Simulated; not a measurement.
# Al3GaN4: a trial structure relaxed, part 2 of 2

Where does Al3GaN4 go from the start given, BaMg4Si3 type (P4/mmm, No. 123)?

DFT PBE, scalar-relativistic, plane waves, PAW.

## (4) Full relaxation (candidate A)

Contents of input.yaml:

```yaml
crystal:
  lattice:
    - [3.7454415812, 0.0, 0.0]
    - [0.0, 3.7454415812, 0.0]
    - [0.0, 0.0, 6.0733228329]
  atoms:
    - { symbol: Al, position: [0.0, 0.0, 0.5] }
    - { symbol: Al, position: [0.5, 0.5, 0.2552500642] }
    - { symbol: Al, position: [0.5, 0.5, 0.7447499358] }
    - { symbol: Ga, position: [0.0, 0.0, 0.0] }
    - { symbol: "N", position: [0.0, 0.5, 0.271965228] }
    - { symbol: "N", position: [0.5, 0.0, 0.271965228] }
    - { symbol: "N", position: [0.0, 0.5, 0.728034772] }
    - { symbol: "N", position: [0.5, 0.0, 0.728034772] }
basis:
  ecutwfc: 420
kpoints:
  mp_grid: { grid: [10, 10, 6] }
hamiltonian:
  xc: pbe
scf:
  occupations: { method: gaussian, width: 0.1 }
output:
  forces: true
  stress: true
  eigenvalues: true
relax:
  adjacent_minimum: "off"
  f_tol: 0.01
  max_steps: 80
  cell: { stress_tol: 0.05 }
```

Command:

```console
$ dft run input.yaml --threads 1 --pin off --max-ram 2560MiB --backend cpu --events-out ev --progress --plain --runs-dir out
```

What it wrote, shortened:

```text
Warning: RAYON_NUM_THREADS=1 ignored (pool sized by the plan → 1); use --threads N
[...]
Pseudopotentials: kind: paw
Pseudopotential: Al, paw, valence charge 3, recommended cutoff 420 eV (normal), Al.paw
Pseudopotential: Ga, paw, valence charge 13, recommended cutoff 420 eV (normal), Ga.paw
Pseudopotential: N, paw, valence charge 5, recommended cutoff 420 eV (normal), N.paw
Functional definition: PBE
[...]
Crystal: 8 atoms, lattice volume = 85.199 Å³
Basis set: ecut = 420 eV, 1669 PW (Γ), exchange–correlation on 54×54×90 points (8 copies of the dense FFT grid, shifted against one another)
Bands: 29, of which v1, the nominal top of the filled ones, is band 21 counted from 1 (20 counted from 0)
Symmetry: 16 space group operations
Space group: P4/mmm (ITA 123), of the structure as read, at distance tolerance 4.4e-5 Å
k-points: 84 of 600
[...]
  F+E_penalty+E_count = -6930.72636036 eV   max|allowed force component| = 2.847e-3 eV/Å   (the final SCF, on the basis selected at the relaxed cell)
  cell:  # Å, volume = 85.0384 Å³
    - [3.744910908164368, 0.0, 0.0]
    - [0.0, 3.744910908164368, 0.0]
    - [0.0, 0.0, 6.063619255819736]
  atoms:
    - { symbol: Al, position: [1.3673514596119208e-35, 3.013124142293384e-36, 0.4999999999999999] }
    - { symbol: Al, position: [0.49999999999999994, 0.49999999999999994, 0.2543246098980101] }
    - { symbol: Al, position: [0.49999999999999994, 0.49999999999999994, 0.7456753901019897] }
    - { symbol: Ga, position: [-1.8464383943907348e-35, 9.442273083625845e-36, 0.0] }
    - { symbol: N, position: [7.233381021496699e-36, 0.49999999999999994, 0.27138030494665427] }
    - { symbol: N, position: [0.49999999999999994, -3.419163265693377e-36, 0.27138030494665427] }
    - { symbol: N, position: [7.233381021496699e-36, 0.49999999999999994, 0.7286196950533456] }
    - { symbol: N, position: [0.49999999999999994, -3.419163265693377e-36, 0.7286196950533456] }
```

Wall time 42 s (1 thread of Arm Neoverse V2, shared host); peak memory 0.46 GiB.

The steps of the relaxation:

| step | energy from step 1 (eV/cell) | largest force component (eV/Å) | pressure (GPa) | volume (Å³) |
| --- | --- | --- | --- | --- |
| 1 | 0.0000 | 0.0382 | -0.12 | 85.20 |
| 2 | -0.0006 | 0.0018 | -0.05 | 85.08 |
| 3 | -0.0008 | 0.0029 | -0.01 | 85.04 |
| 4 | -0.0003 | 0.0028 | -0.02 | 85.04 |

Step 1 is the start. Step 4 repeats the geometry before it on a plane-wave basis chosen anew for that cell, so its energy need not be comparable with the rows above.

|  | before | after | change |
| --- | --- | --- | --- |
| a (Å) | 3.745 | 3.745 | 0.0 % |
| b (Å) | 3.745 | 3.745 | 0.0 % |
| c (Å) | 6.073 | 6.064 | -0.2 % |
| volume (Å³/atom) | 10.65 | 10.63 | -0.2 % |
| shortest distance (Å) | 1.875 | 1.875 | 0.0 % |
| space group (0.01 Å) | P4/mmm | P4/mmm | same |

The run keeps the 16 symmetry operations of the start, so it could not have lowered the symmetry.

## (5) Changing settings: ecutwfc 550 eV, preconditioner kerker

Edit input.yaml of step 4 so:

```diff
@@ -15,3 +15,3 @@
 basis:
-  ecutwfc: 420
+  ecutwfc: "550 eV"
 kpoints:
@@ -22,6 +22,7 @@
   occupations: { method: gaussian, width: 0.1 }
+  mixing: { preconditioner: kerker }
 output:
   forces: true
+  eigenvalues: true
   stress: true
-  eigenvalues: true
 relax:
```

Command:

```console
$ dft run input.yaml --threads 1 --pin off --max-ram 2560MiB --backend cpu --events-out ev --progress --plain --runs-dir out
```

What it wrote, shortened:

```text
Warning: RAYON_NUM_THREADS=1 ignored (pool sized by the plan → 1); use --threads N
[...]
[... 5 set-up lines as earlier in the session ...]
[...]
Crystal: 8 atoms, lattice volume = 85.199 Å³
Basis set: ecut = 550 eV, 2527 PW (Γ), exchange–correlation on 60×60×96 points (8 copies of the dense FFT grid, shifted against one another)
Bands: 29, of which v1, the nominal top of the filled ones, is band 21 counted from 1 (20 counted from 0)
[... 2 set-up lines as earlier in the session ...]
k-points: 84 of 600
[...]
--- Band table (eV; the first three rows and the last of 84) ---
[... band rows left out ...]
[...]
--- Relaxed structure (3 steps of the walk, 3 accepted, 1 SCFs on fresh bases) ---
  F+E_penalty+E_count = -6930.74774492 eV   max|allowed force component| = 3.678e-3 eV/Å   (the final SCF, on the basis selected at the relaxed cell)
  cell:  # Å, volume = 85.0211 Å³
    - [3.744960656408791, -6.403627689424545e-37, 0.0]
    - [-6.403627689424545e-37, 3.744960656408791, 0.0]
    - [0.0, 0.0, 6.062229660839533]
  atoms:
    - { symbol: Al, position: [3.011829524798485e-35, -6.477795174474103e-36, 0.5] }
    - { symbol: Al, position: [0.5, 0.5, 0.2542831099385114] }
    - { symbol: Al, position: [0.5, 0.5, 0.7457168900614886] }
    - { symbol: Ga, position: [-1.4899870441286727e-35, -5.02154664687915e-38, 0.0] }
    - { symbol: N, position: [4.458191882432395e-36, 0.5, 0.27133462879538284] }
    - { symbol: N, position: [0.5, -5.02154664687915e-38, 0.27133462879538284] }
    - { symbol: N, position: [4.458191882432395e-36, 0.5, 0.7286653712046174] }
    - { symbol: N, position: [0.5, -5.02154664687915e-38, 0.7286653712046174] }
```

Wall time 59 s (1 thread of Arm Neoverse V2, shared host); peak memory 0.53 GiB.

| run | ending | energy change | pressure (GPa) | gap (eV) | force (eV/Å) | cycles | time |
| --- | --- | --- | --- | --- | --- | --- | --- |
| step 4 | converged | 0 | 0.0 | 0.00 | 0.00 | - | 42 s |
| variant | converged | -2.7 meV/atom | 0.0 | 0.00 | 0.00 | - | 59 s |

Changing the cutoff and mixing moves the energy by -2.7 meV/atom. More plane waves (550 against 420 eV) lower the energy, so the reference carries about that much basis error.

## (6) Ranking

What follows sums up all 2 parts.

Formation energies count from the elements, computed with the same settings in runs not shown here.

Rows marked E are candidates relaxed earlier by the same steps.

```
candidate                                                             start  space group at the end  atoms  volume (Å³/atom)  energy above the lowest (meV/atom)  gap on the mesh (eV)  formation energy (eV/atom)
       E1       structure listed in a database for this formula (Pm, No. 6)                      Pm      8             10.92                                 0.0                  3.37                      -1.132
       E2  structure listed in a database for this formula (P-43m, No. 215)                   P-43m      8             10.93                                13.5                  3.30                      -1.118
       E3                                       Sc3FeC4 type (Immm, No. 71)                    Immm      8             12.46                              1219.1                  0.00                      +0.087
        A                                   BaMg4Si3 type (P4/mmm, No. 123)                  P4/mmm      8             10.63                              1239.9                  0.00                      +0.108
```

What this shows: The lowest is E1, in Pm; E2 follows 14 meV/atom higher. Other structures, not tried here, may lie lower. With -1.13 eV/atom the lowest lies under the elements, which doesn't yet make it stable against other compounds of them. The final runs have no spin polarisation, so no magnetic state was tried and one may lie lower.

The gaps are Kohn-Sham values of a semilocal functional, not quasiparticle or optical gaps. Such gaps usually fall short of the measured ones.
